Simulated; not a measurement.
The calculation used an electronic-structure code, DFT r2SCAN, scalar-relativistic, plane waves, PAW. Settings: cutoff 500 eV, Γ-centred meshes no coarser than 0.19 Å⁻¹ for metals and 0.3 Å⁻¹ for insulators (2π included), Gaussian smearing.

These are static lattice energies at zero pressure. The comparison covers the computed candidates alone. The k mesh leaves about 4 meV/atom of noise in metals. The magnetic state reached may not be the lowest. Magnetic atoms first started from parallel or listed moments, and other orders weren't tried. The functional can misorder magnetic and non-magnetic phases.

14 distinct structures were compared, and only named types are asked about.

Problem. Which is lower for Co, the simple hexagonal or the samarium (9R) structure, and by how much?

Solution. The samarium (9R) structure, by 473 meV/atom. It takes 10.7 Å³/atom against 11.9.

Problem. Which is lower for Co, the dhcp or the fcc structure, and by how much?

Solution. The fcc structure, by 18 meV/atom. It takes 10.8 Å³/atom against 10.7.

Problem. Which is lower for Co, the bcc or the simple hexagonal structure, and by how much?

Solution. The bcc structure, by 508 meV/atom. It takes 11.0 Å³/atom against 11.9.

Timing: 26 of the runs behind this (r2SCAN cell relaxation) needed 21 s to 28 min of wall time each (median 3.3 min), on 1 to 4 threads of Arm Neoverse V1 or Arm Neoverse V2 (where recorded). Some hosts were shared, so the times are rough. The program was a development build.
